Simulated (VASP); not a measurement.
# TiB (F-43m) in VASP: single point with PBE

Aim: the single point of TiB with PBE.

All numbers are computed with VASP 6.6.1; they aren't measurements. Logs are shortened: lines on timing, memory, paths and dates and some standing lists are left out, and cuts for length are marked.

## 1. Starting point

It takes space group F-43m (No. 216, cubic). The conventional cell has a = 4.202 Å, b = 4.202 Å, c = 4.202 Å, α = 90.00°, β = 90.00°, γ = 90.00°. Ti (site symmetry -43m) is surrounded by 4 B at 1.82 Å. Around B (site symmetry -43m) lie 4 Ti at 1.82 Å.

## 2. Single point, PBE

INCAR reads:

```
ALGO     = Fast           # electronic algorithm
EDIFF    = 1E-6           # SCF threshold, eV
ENCUT    = 520            # plane-wave cutoff, eV
GGA      = PE             # functional
ISIF     = 2              # what is computed and relaxed
ISMEAR   = -1             # smearing method
LASPH    = True           # aspherical terms in the spheres
LCHARG   = True           # write CHGCAR
LELF     = True           # ELF
LREAL    = False          # projectors in reciprocal space
LVHAR    = True         
LWAVE    = False          # write WAVECAR
NBANDS   = 14             # bands
NELM     = 60             # most SCF steps
PREC     = Accurate       # precision mode
SIGMA    = 0.03           # smearing width, eV
```

KPOINTS reads:

```
k-points
0
Gamma
  17 17 17
```

POSCAR reads:

```
TiB
1.0
    0.0000000000      2.1010000000      2.1010000000
    2.1010000000      0.0000000000      2.1010000000
    2.1010000000      2.1010000000      0.0000000000
Ti B
1 1
Direct
    0.7500000000      0.7500000000      0.7500000000
    0.0000000000      0.0000000000      0.0000000000
```

Potentials or basis: VASP PAW PBE potentials, release 64 (Ti_sv, B).

Launch:

```
> cat potpaw_PBE.64/Ti_sv/POTCAR potpaw_PBE.64/B/POTCAR > POTCAR
> mpirun -np 1 vasp_std > vasp.out
```

OUTCAR:

```text
EDIFF = 1E-6
   ENCUT = 520
   GGA = PE
   ISIF = 2
   ISMEAR = -1
   LASPH = True
   LREAL = False
   NELM = 60
   PREC = Accurate

 ion  position               nearest neighbor table
   1  0.750  0.750  0.750-   2 1.82   2 1.82   2 1.82   2 1.82
   2  0.000  0.000  0.000-   1 1.82   1 1.82   1 1.82   1 1.82

  LATTYP: Found a face centered cubic cell.
 ALAT       =     4.2020000000

  Lattice vectors:

 A1 = (   0.0000000000,   2.1010000000,   2.1010000000)
 A2 = (   2.1010000000,   0.0000000000,   2.1010000000)
 A3 = (   2.1010000000,   2.1010000000,   0.0000000000)

Analysis of symmetry for initial positions (statically):
=====================================================================
 Subroutine PRICEL returns:
 Original cell was already a primitive cell.

 Routine SETGRP: Setting up the symmetry group for a
 face centered cubic supercell.

 Subroutine GETGRP returns: Found 24 space group operations
 (whereof 24 operations were pure point group operations)
 out of a pool of 48 trial point group operations.

The static configuration has the point symmetry T_d .

Analysis of symmetry for dynamics (positions and initial velocities):
=====================================================================
 Subroutine PRICEL returns:
 Original cell was already a primitive cell.

 Routine SETGRP: Setting up the symmetry group for a
 face centered cubic supercell.

 Subroutine GETGRP returns: Found 24 space group operations
 (whereof 24 operations were pure point group operations)
 out of a pool of 48 trial point group operations.

The dynamic configuration has the point symmetry T_d .

 Subroutine INISYM returns: Found 24 space group operations
 (whereof 24 operations are pure point group operations),
 and found     1 'primitive' translations

----------------------------------------------------------------------------------------

                                     Primitive cell

  volume of cell :      18.5485

  direct lattice vectors                    reciprocal lattice vectors
     0.000000000  2.101000000  2.101000000    -0.237981913  0.237981913  0.237981913
     2.101000000  0.000000000  2.101000000     0.237981913 -0.237981913  0.237981913
     2.101000000  2.101000000  0.000000000     0.237981913  0.237981913 -0.237981913

  length of vectors
     2.971262695  2.971262695  2.971262695     0.412196765  0.412196765  0.412196765

  position of ions in fractional coordinates (direct lattice)
     0.750000000  0.750000000  0.750000000
     0.000000000  0.000000000  0.000000000

  ion indices of the primitive-cell ions
   primitive index   ion index
                 1           1
                 2           2

----------------------------------------------------------------------------------------

 KPOINTS: k-points

Automatic generation of k-mesh.
 Grid dimensions read from file:
 generate k-points for:   17   17   17

 Generating k-lattice:

  Cartesian coordinates                     Fractional coordinates (reciprocal lattice)
    -0.013998936  0.013998936  0.013998936     0.058823529  0.000000000  0.000000000
     0.013998936 -0.013998936  0.013998936     0.000000000  0.058823529  0.000000000
     0.013998936  0.013998936 -0.013998936     0.000000000  0.000000000  0.058823529

  Length of vectors
     0.024246869  0.024246869  0.024246869

  Shift w.r.t. Gamma in fractional coordinates (k-lattice)
     0.000000000  0.000000000  0.000000000

 Subroutine IBZKPT returns following result:
 ===========================================

 Found    165 irreducible k-points:

 Following reciprocal coordinates:
            Coordinates               Weight
  0.000000  0.000000  0.000000      1.000000
  0.058824  0.000000  0.000000      8.000000
  0.117647  0.000000  0.000000      8.000000
  0.176471  0.000000  0.000000      8.000000
  0.235294  0.000000  0.000000      8.000000
  0.294118  0.000000  0.000000      8.000000
[... 16 lines left out ...]
 -0.176471  0.058824  0.000000     24.000000
 -0.117647  0.058824  0.000000     24.000000
 [... further k-points ...]
   k-points           NKPTS =    165   k-points in BZ     NKDIM =    165   number of bands    NBANDS=     14
   number of dos      NEDOS =    301   number of ions     NIONS =      2
   total plane-waves  NPLWV =  13824
   dimension x,y,z NGX =    24 NGY =   24 NGZ =   24
   dimension x,y,z NGXF=    48 NGYF=   48 NGZF=   48
   ions per type =               1   1
   NGX,Y,Z   is equivalent  to a cutoff of  13.43, 13.43, 13.43 a.u.
   NGXF,Y,Z  is equivalent  to a cutoff of  26.86, 26.86, 26.86 a.u.
 SYSTEM =  unknown system
   PREC   = accura    normal or accurate (medium, high low for compatibility)
   ISTART =      0    job   : 0-new  1-cont  2-samecut
   ICHARG =      2    charge: 1-file 2-atom 10-const
   ISPIN  =      1    spin polarized calculation?
   LNONCOLLINEAR =      F non collinear calculations
   LSORBIT =      F    spin-orbit coupling
   LASPH  =      T    aspherical Exc in radial PAW
   ENCUT  =  520.0 eV  38.22 Ry    6.18 a.u.   5.52  5.52  5.52*2*pi/ulx,y,z
   NELM   =     60;   NELMIN=  2; NELMDL= -5     # of ELM steps
   EDIFF  = 0.1E-05   stopping-criterion for ELM
   LREAL  =      F    real-space projection
   EDIFFG = 0.1E-04   stopping-criterion for IOM
   NSW    =      0    number of steps for IOM
   IBRION =     -1    ionic relax: 0-MD 1-quasi-New 2-CG
   NFREE  =      0    steps in history (QN), initial steepest desc. (CG)
   ISIF   =      2    stress and relaxation
   ISYM   =      2    0-nonsym 1-usesym 2-fastsym
   POTIM  = 0.5000    time-step for ionic-motion
   TEBEG  =    0.0;   TEEND  =   0.0 temperature during run
   PSTRESS=    0.0 pullay stress
   NELECT =      15.0000    total number of electrons
   NUPDOWN=      -1.0000    fix difference up-down
   EMIN   =  10.00;   EMAX   =-10.00  energy-range for DOS
   EFERMI =   0.00;   METHOD = LEGACY
   ISMEAR =    -1;   SIGMA  =   0.03  broadening in eV -4-tet -1-fermi 0-gaus
   EFERMI_NEDOS =   21; number of points for ismear=-14 and -15
   IALGO  =     68    algorithm
   IMIX   =      4    mixing-type and parameters
     AMIX     =   0.40;   BMIX     =  1.00
     AMIX_MAG =   1.60;   BMIX_MAG =  1.00
  volume/ion in A,a.u.               =       9.27        62.59
  Fermi-wavevector in a.u.,A,eV,Ry     =   1.525232  2.882270 31.651671  2.326332
  Thomas-Fermi vector in A             =   2.633430
   LORBIT       =      0    0 simple, 1 ext, 2 COOP (PROOUT), +10 PAW based schemes
   GGA     = PE    functional components
   LHFCALC =     F    Hartree Fock is set to
   AEXX    =    0.0000 exact exchange contribution
   IVDW    =     0    specifies the selected vdW correction
   LEPSILON=     F    determine dielectric tensor
   LRPA    =     F    only Hartree local field effects (RPA)
 non-spin polarized calculation
 RMM-DIIS sequential band-by-band and
  energy-cutoff  :      520.00
  volume of cell :       18.55
 maximum number of plane-waves:       531
 NGX is ok and might be reduce to    24
   NGX = 11   NGY = 11   NGZ = 11

 number of electron      14.9999998 magnetization

 Free energy of the ion-electron system (eV)
  ---------------------------------------------------
  ext. energy  EPLUGINS =         0.00000000
  ---------------------------------------------------
  free energy    TOTEN  =       -10.03278028 eV

  energy without entropy =      -10.03108437  energy(sigma->0) =      -10.03193232

 E-fermi :   9.3252     XC(G=0): -12.7628

 val. band max:        9.3216156204   @ k =  -0.2353   0.2941   0.1176
 cond. band min:       9.3404148803   @ k =  -0.3529   0.4118   0.0588
 fundamental gap:      0.0187992599
 Fermi energy:         9.3251874811

 k-point     1 :       0.0000    0.0000    0.0000
  band No.  band energies     occupation
      1     -45.5530      2.00000
      2     -21.6508      2.00000
      3     -21.6508      2.00000
      4     -21.6508      2.00000
      5       0.2658      2.00000
      6       7.3695      2.00000
      7       7.3695      2.00000
      8       7.3695      2.00000
      9      12.5959      0.00000
     10      12.5959      0.00000
     11      21.5771      0.00000
     12      22.0585      0.00000
     13      22.0585      0.00000
     14      22.0585      0.00000

 k-point     2 :       0.0588    0.0000    0.0000
  band No.  band energies     occupation
      1     -45.5491      2.00000
      2     -21.6784      2.00000
      3     -21.6547      2.00000
      4     -21.6547      2.00000
      5       0.3642      2.00000
      6       7.3281      2.00000
      7       7.4136      2.00000
      8       7.4136      2.00000
      9      12.5532      0.00000
     10      12.5532      0.00000
     11      21.6009      0.00000
     12      21.9673      0.00000
     13      22.0859      0.00000
     14      22.0859      0.00000

 k-point     3 :       0.1176    0.0000    0.0000
  band No.  band energies     occupation
      1     -45.5380      2.00000
      2     -21.7571      2.00000
      3     -21.6661      2.00000
      4     -21.6661      2.00000
      5       0.6518      2.00000
      6       7.2144      2.00000
      7       7.5354      2.00000
      8       7.5354      2.00000
      9      12.4524      0.00000
     10      12.4524      0.00000
     11      21.1419      0.00000
     12      22.1183      0.00000
     13      22.1183      0.00000
     14      22.2548      0.00000
[... 324 lines left out ...]
 k-point    23 :      -0.1765    0.0588    0.0000
  band No.  band energies     occupation
      1     -45.5117      2.00000
      2     -21.9264      2.00000
      3     -21.7168      2.00000
      4     -21.6818      2.00000
      5       1.3630      2.00000
      6       6.9710      2.00000
      7       7.7890      2.00000
      8       7.8046      2.00000
      9      12.0785      0.00000
     10      12.5851      0.00000
     11      19.9218      0.00000
     12      21.4397      0.00000
     13      22.2059      0.00000
     14      23.2050      0.00000

 k-point    24 :      -0.1176    0.0588    0.0000
  band No.  band energies     occupation
      1     -45.5298      2.00000
      2     -21.8043      2.00000
      3     -21.6935      2.00000
      4     -21.6658      2.00000
      5       0.8683      2.00000
      6       7.1236      2.00000
      7       7.6109      2.00000
      8       7.6492      2.00000
      9      12.2074      0.00000
     10      12.5729      0.00000
     11      20.9224      0.00000
     12      21.6236      0.00000
     13      22.2980      0.00000
     14      22.5986      0.00000

 [... further k-points ...]

------------------------ aborting loop because EDIFF is reached ----------------------------------------

  FORCE on cell =-STRESS in cart. coord.  units (eV):
  Direction    XX          YY          ZZ          XY          YZ          ZX
  --------------------------------------------------------------------------------------
  -------------------------------------------------------------------------------------
  Total       13.8106011     13.8106011     13.8106011      0.0000000      0.0000000      0.0000000
  in kB     1192.9301378   1192.9301378   1192.9301378      0.0000000      0.0000000      0.0000000
  external PRESSURE =    1192.9301378 kB  Pullay stress =       0.0000000 kB

 VOLUME and BASIS-vectors are now :
 -----------------------------------------------------------------------------
  energy-cutoff  :      520.00
  volume of cell :       18.55
      direct lattice vectors                 reciprocal lattice vectors
     0.000000000  2.101000000  2.101000000    -0.237981913  0.237981913  0.237981913
     2.101000000  0.000000000  2.101000000     0.237981913 -0.237981913  0.237981913
     2.101000000  2.101000000  0.000000000     0.237981913  0.237981913 -0.237981913

 POSITION                                       TOTAL-FORCE (eV/Angst)
 -----------------------------------------------------------------------------------
      3.15150      3.15150      3.15150         0.000000      0.000000     -0.000000
      0.00000      0.00000      0.00000        -0.000000     -0.000000      0.000000
 -----------------------------------------------------------------------------------
    total drift:                                0.000001      0.000001      0.000001

  FREE ENERGIE OF THE ION-ELECTRON SYSTEM (eV)
  ---------------------------------------------------
  free  energy   TOTEN  =       -10.0327802804 eV

  energy  without entropy=      -10.0310843691  energy(sigma->0) =      -10.03193232
```

It took 38 s on 1 thread of AMD EPYC 9R45 (Zen 5), shared host; peak memory 0.14 GiB.

What came out:

```
Free energy            : -10.0328 eV
Pressure               : 119.3 GPa
Band gap on the k mesh : none (metal or under the smearing width)
```

Caveat: the pressure on the cell as given is tens of GPa.
